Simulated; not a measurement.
MgTe: stationary points along a deformation path

Method: DFT PBEsol, scalar-relativistic, plane waves, PAW. Settings: plane waves to 420 eV, k-mesh 9×9×6 (Γ-centred), Gaussian smearing 0.05 eV. Spin–orbit coupling is left out, which matters for the heavy elements here. No spin polarisation. Energies are free energies at this smearing, counted from the undisturbed cell; pressure is positive in compression.

Reference structure (as given, not relaxed at this level; it stands at -1.1 GPa; this form isn't the usual structure):

```xyz
4
Lattice="4.2143 0.0000 0.0000 -2.1071 3.6497 0.0000 0.0000 0.0000 6.8621" Properties=species:S:1:pos:R:3 pbc="T T T"
Mg    0.0000    0.0000    3.4311
Mg    0.0000    0.0000    0.0000
Te    0.0000    2.4331    1.7155
Te    2.1071    1.2166    5.1466
```

At fixed volume and fractional coordinates, lengths along (0.000, 0.000, 1.000) are scaled against those across it; ρ is that ratio over its starting value. V = 26.386 Å³/atom. Δσ is the stress along the axis less the mean stress across it (compression positive).

```csv
ρ,ΔE (meV/atom),Δσ (GPa),space group
0.800,156.6,11.93,P6_3/mmc
0.850,86.3,9.20,P6_3/mmc
0.920,23.9,5.06,P6_3/mmc
0.960,6.0,2.59,P6_3/mmc
1.000,0.0,0.06,P6_3/mmc
1.050,8.2,-3.16,P6_3/mmc
1.100,32.6,-6.43,P6_3/mmc
1.200,125.2,-13.00,P6_3/mmc
1.300,265.2,-18.24,P6_3/mmc
```

Question: How does the stress give the slope of the energy, and where is the energy stationary?

Answer: Along the path d ln(length) is 2/3 d ln ρ on the axis and −1/3 d ln ρ across it, so dE/d ln ρ = −(2/3) V Δσ: the energy falls with ρ where Δσ is positive. Δσ vanishes or changes sign between ρ = 1.000 and 1.050, a minimum (near 1.00 by linear interpolation). Pairs of stationary points between two samples would go unseen, and could change a minimum read from distant neighbours into a maximum.

Question: Integrate that slope from ρ = 1 to 1.200 by the trapezoid rule.

Answer: With V/N in Å³ and 1 eV/Å³ = 160.2 GPa the slopes at ρ = 1.000, 1.050, 1.100, 1.200 are -7, 347, 706, 1428 meV/atom per unit of ln ρ. The steps add 8.3 + 24.5 + 92.8 = 125.6 meV/atom, against 125.2 from the energies; the trapezoid rule misses the curvature of the slope within each step.

The gap closes along the scan, which can put kinks into the curve.

Cost: 9 of the runs behind this (PBEsol single point; inputs of 4 atoms) took 15 to 17 s of wall time each (median 16 s), on one thread (processor not recorded). The program was a development build.
